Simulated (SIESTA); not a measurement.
SnS:

```xyz
8
Lattice="11.2000 0.0000 0.0000 0.0000 3.9870 0.0000 0.0000 0.0000 4.3340" Properties=species:S:1:pos:R:3 pbc="T T T"
Sn    9.8627    2.9903    3.8148
Sn    6.9373    0.9968    1.6478
Sn    4.2627    2.9903    2.6862
Sn    1.3373    0.9968    0.5192
S     1.6710    2.9903    2.2567
S     3.9290    0.9968    0.0897
S     7.2710    2.9903    4.2443
S     9.5290    0.9968    2.0773
```

Program: SIESTA 5.4.2. Alike in all runs: task band structure; cell as given; smearing fermi-dirac 0.05 eV; grid cutoff 500 Ry; energy shift 0.002 Ry.

**Question.** Order these runs on this cell by their pressure, lowest first.
A. level PW86PBE; potentials or basis PseudoDojo 0.4 standard (PBE files), DZP (energy shift 0.002 Ry); spin off; k mesh 3 × 7 × 6
B. level SOGGA; potentials or basis PseudoDojo 0.4 standard (PBEsol files), DZP (energy shift 0.002 Ry); spin off; k mesh 3 × 7 × 6
C. level vdW-DF-cx; potentials or basis PseudoDojo 0.4 standard (PBE files), DZP (energy shift 0.002 Ry); spin off; k mesh 3 × 7 × 6
D. level PBE; potentials or basis PseudoDojo 0.4 standard (PBE files, fully relativistic), DZP (energy shift 0.002 Ry); spin non-collinear, zero start, SOC; k mesh 2 × 5 × 4
E. level RPBE; potentials or basis PseudoDojo 0.4 standard (PBE files), DZP (energy shift 0.002 Ry); spin off; k mesh 3 × 7 × 6

**Answer.** B (-0.2 GPa), C (2.0 GPa), D (3.9 GPa), E (5.5 GPa), A (7.2 GPa).

Caveats: semicore shells carry a single zeta, which can move pressures by several GPa and volumes by a few percent; the basis of atomic orbitals isn't converged, which shifts pressures, moduli and gaps; the potentials were made for another functional, which shifts forces and pressure (some runs).

Wall time of the runs with 8 atoms in the input: PW86PBE band structure, 2.3 min; SOGGA band structure, 2.3 min; RPBE band structure, 2.4 min; vdW-DF-cx band structure, 3.3 min; PBE band structure with spin-orbit coupling, 7 min. They ran on one thread of Arm Neoverse V1. The times give a sense of scale, and aren't a controlled comparison. The hosts were shared with other jobs.
